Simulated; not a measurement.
# Cu₃Pd: energy from the work of forces and stress

```
CELL_PARAMETERS angstrom
3.72200 0.00000 0.00000
0.00000 3.72200 0.00000
0.00000 0.00000 3.72200
ATOMIC_POSITIONS crystal
Cu 0.00000 0.50000 0.50000
Cu 0.50000 0.00000 0.50000
Cu 0.50000 0.50000 0.00000
Pd 0.00000 0.00000 0.00000
```

Level of theory: DFT PBE, scalar-relativistic, plane waves, PAW.

Plane waves to 420 eV, a k mesh through Γ of 12×12×12 on the computed 4-atom cell and Gaussian smearing (0.10 eV); no spin polarisation.

At the start the stress (GPa, compression positive, xx yy zz yz xz xy) is -0.27 -0.27 -0.27 0.00 0.00 0.00 and all forces are under 0.005 eV/Å. Each variant moves atoms by u and then strains the cell by ε, so an atom ends at (r + u)(1 + ε); shears are tensor components, each standing twice in ε. The starting volume is 51.56 Å³.

Variant 1: strain (xx yy zz yz xz xy, %) 0.66 0.66 0.66 0.00 0.00 0.00. There the stress is -3.03 -3.03 -3.03 0.00 0.00 0.00 GPa.

Variant 2: strain (xx yy zz yz xz xy, %) 4.02 4.02 4.02 0.00 0.00 0.00. There the stress is -13.02 -13.02 -13.02 0.00 0.00 0.00 GPa.

Variant 3: strain (xx yy zz yz xz xy, %) -2.23 -2.23 -2.23 0.00 0.00 0.00. There the stress is 11.59 11.59 11.59 0.00 0.00 0.00 GPa.

Variant 4: strain (xx yy zz yz xz xy, %) 1.37 1.37 1.37 0.00 0.00 0.00. There the stress is -5.65 -5.65 -5.65 0.00 0.00 0.00 GPa.

Question: Estimate each change of free energy from forces and stresses by the trapezoid rule along the path (r + tu)(1 + tε), t from 0 to 1, and compare with the computed change.

Answer: The derivative of the energy along the path is −F·u(1 + tε) for the atoms and −V σ(1 + tε)⁻¹ : ε for the cell, with F, σ and V taken at t (σ positive in compression; 1 eV/Å³ = 160.2 GPa). Averaging t = 0 and t = 1 gives, in meV per atom:
```json
{"variant": "1", "work on atoms": "0.0", "work on cell": "2.7", "sum": "2.7", "computed": "2.7"}
{"variant": "2", "work on atoms": "0.0", "work on cell": "69.7", "sum": "69.7", "computed": "75.5"}
{"variant": "3", "work on atoms": "0.0", "work on cell": "29.1", "sum": "29.1", "computed": "27.7"}
{"variant": "4", "work on atoms": "0.0", "work on cell": "10.1", "sum": "10.1", "computed": "10.3"}
```

The rule is exact for a quadratic energy surface and overshoots a term ct³ by c/2, so the difference between the last two columns measures the net anharmonic part along the path (terms of opposite sign can cancel, and the finite basis adds a little): 1 to 8 % here.

Timing: 5 timed runs behind this (PBE single point; inputs of 4 atoms) took 7 to 10 s of wall time each (median 9.9 s), on one thread (processor not recorded). The program was a development build.
